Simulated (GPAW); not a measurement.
The system is Co.

```
CELL_PARAMETERS angstrom
2.47200 0.00000 0.00000
-1.23600 2.14081 0.00000
0.00000 0.00000 4.02114
ATOMIC_POSITIONS crystal
Co 0.66667 0.33333 0.75000
Co 0.33333 0.66667 0.25000
```

- Program: GPAW 26.7.0
- Task: relaxation of cell and atoms
- Functional: PBEsol
- Dispersion: D3
- Potentials or basis: PAW data sets generated in the run's folder for this functional
- Cutoff: 600 eV
- Basis: pw
- k mesh: 9 × 9 × 5
- Occupations: fermi-dirac, width 0.05 eV
- Spin: collinear spin, ferromagnetic start
- Starting moments: [2.0, 2.0] μB

At the start: pressure -11.8 GPa; volume 10.64 Å³/atom.

Task: How do energy, volume and symmetry change on relaxing?

Result: Over 6 steps the energy falls by 14.4 meV/atom and the volume is 10.14 Å³/atom (-4.7 %); space group P6_3/mmc (No. 194, to 0.05 Å); moment 3.03 μB per cell.

The path:
```
step  energy change (eV)  largest force (eV/Å)  pressure (GPa)  volume (Å³)
   1              0.0000                0.0001          -11.76        21.28
   2             -0.0186                0.0000           -7.97        20.93
   3             -0.0281                0.0000            0.61        20.24
   4             -0.0287                0.0000           -0.01        20.28
   5             -0.0288                0.0000           -0.05        20.29
   6             -0.0288                0.0000           -0.03        20.28
```

Final structure:
```
Co
1.0
     2.43564    0.00000    0.00000
    -1.21782    2.10932    0.00000
     0.00000    0.00000    3.94802
Co
2
Direct
  0.66667 0.33333 0.75000
  0.33333 0.66667 0.25000
```

Caveat: each step starts from the last one's moments, so a moment once lost doesn't come back; the real-space grid changes only in steps as the cell moves; pairwise dispersion overbinds metals, which lowers pressure and volume.

The PBEsol+D3 cell relaxation behind this (2 atoms in its input) took 1.8 min of wall time on one thread of Arm Neoverse V2. The host was shared with other jobs.
